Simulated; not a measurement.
YSi:

```
Y Si
1.0
     2.14330   -5.28377    0.00000
     2.14330    5.28377    0.00000
     0.00000    0.00000    3.83365
Y Si
2 2
Direct
  0.85937 0.14063 0.25000
  0.14063 0.85937 0.75000
  0.57552 0.42448 0.25000
  0.42448 0.57552 0.75000
```

The cell is a database's computed one.

- Program: an electronic-structure code
- Task: single point
- Functional: PBE
- Potentials or basis: built-in PAW
- Cutoff: 420 eV (not typed: the program's choice for these potentials)
- k mesh: 7 × 7 × 7
- Occupations: fermi-dirac, width 0.05 eV
- Spin: no spin polarisation

On this cell: pressure 0.0 GPa; largest force 0.047 eV/Å; band gap on the k mesh none (metal or under the smearing width).

The same run follows on a disturbed copy (atoms moved at random, drawn with an rms of 0.05 Å):

```
Y Si
1.0
     2.14330   -5.28377    0.00000
     2.14330    5.28377    0.00000
     0.00000    0.00000    3.83365
Y Si
2 2
Cartesian
  2.1642 -3.8160 0.9609
  2.1357 3.8474 2.8513
  2.1640 -0.7648 0.9330
  2.1775 0.8156 2.8209
```

Task: What does the disturbed cell give?

Result: The energy (extrapolated to zero smearing) moves by +6.4 meV/atom; pressure 0.3 GPa; largest force 0.474 eV/Å; band gap on the k mesh none (metal or under the smearing width).

Forces in eV/Å, atoms in the order of the input:
```
Y    0.030  0.372 -0.292
Y    0.249 -0.296  0.010
Si  -0.137 -0.266 -0.071
Si  -0.142  0.190  0.354
```

Stress tensor (GPa, compression positive):
```
 0.27 -0.20 -0.02
-0.20  0.15 -0.02
-0.02 -0.02  0.55
```

Of two timed runs behind this (PBE single point; inputs of 4 atoms), the shorter needed 11 s of wall time and the longer 27 s, on one thread of Intel Xeon at 2.3 GHz. Launch command: `dft run input.yaml --threads 1 --pin off --max-ram 3584MiB --backend cpu --events-out ev --progress --plain --runs-dir out`. The hosts were shared, and the program was a development build.
